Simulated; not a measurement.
## YbSe under changes of volume

One of the cells (25.244 Å³/atom); the others are scaled copies at fixed shape and fractional positions:

```xyz
2
Lattice="0.0000 2.9335 2.9335 2.9335 0.0000 2.9335 2.9335 2.9335 0.0000" Properties=species:S:1:pos:R:3 pbc="T T T"
Yb    0.0000    0.0000    0.0000
Se    2.9335    2.9335    2.9335
```

```yaml
Program: an electronic-structure code
Functional: PBE
Potentials_or_basis: built-in PAW
Cutoff: "420 eV (not typed: the program's choice for these potentials)"
k_mesh: 8 × 8 × 8
Occupations: fermi-dirac, width 0.05 eV
Spin: collinear spin, ferromagnetic start
Starting_moments: "[1.0, 0.0] μB"
```

```csv
volume (Å³/atom),energy over the lowest point (meV/atom),pressure (GPa)
23.729,?,?
24.234,4.90,1.9
24.739,0.72,0.8
25.244,0.00,-0.3
25.749,2.36,-1.2
26.254,7.50,-2.0
26.759,15.12,-2.8
```

Problem. What does the run at 23.729 Å³/atom give?

Solution. Energy over the lowest point 12.92 meV/atom; pressure 3.2 GPa.

Worked out: A Birch-Murnaghan fit of order 3 (a polynomial in V^(-2/3)) to the other rows has its minimum at 25.10 Å³/atom with B0 = V·E''(V) = 50 GPa and B' = 4.5. It gives 12.93 meV/atom at 23.729 Å³/atom, against the run's 12.92, and -dE/dV = 3.2 GPa, against 3.2.

Energies are extrapolated to zero smearing.

Caveats: without U or exact exchange the f levels are misplaced, which can close gaps and shift moments and volumes; the starting moments weren't kept.

Time and hardware: 7 timed runs behind this (PBE single point; inputs of 2 atoms) took 3.3 to 4.1 s of wall time each (median 3.8 s), on 2 threads of Arm Neoverse V2. Launch command: `dft run input.yaml --threads 2 --pin off --max-ram 5120MiB --backend cpu --events-out ev --progress --plain --runs-dir out`. The hosts were shared, and the program was a development build.
